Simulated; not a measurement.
Runs of the program on SiS2. It takes space group I-42d (No. 122, tetragonal). The conventional cell has a = 5.559 Å, b = 5.559 Å, c = 8.674 Å, α = 90.00°, β = 90.00°, γ = 90.00°. S (site symmetry 2) is surrounded by 2 Si at 2.14 Å. Si (site symmetry -4) has 4 S at 2.14 Å as nearest neighbours. The cell comes from a database or a generator and needn't be the stable form of this composition.

```tsv
task	level	cutoff (eV)	basis error allowed	gap on the mesh (eV)	pressure (GPa)	largest force (eV/Å)
single point	PBEsol	276	0.001 eV/atom	3.12	0.1	0.18
band structure	PBEsol	250	0.002 eV/atom	3.12	0.1	0.18
band structure	LDA	251	0.002 eV/atom	(a)	(b)	0.06
band structure	r2SCAN	249	0.002 eV/atom	3.60	0.3	0.05
```

Alike in all rows: potentials or basis all-electron LAPW, scalar-relativistic; no spin polarisation; cell as given; k mesh 7 × 7 × 7; smearing fermi-dirac 0.05 eV.

**Question.** Estimate the missing entries.

**Answer.** (a) 3.05; (b) -1.6.

Caveats: an odd mesh through Γ misses points on the zone boundary, where band edges often lie (some runs).

Not every run made on this cell is shown here.

Timing: 4 timed runs behind this (inputs of 6 atoms) took 13 to 54 s of wall time each, on 4 threads of Intel Xeon 6975P-C (Granite Rapids) or Intel Xeon at 2.5 GHz (Skylake/Cascade Lake). The hosts were shared, and the program was a development build.
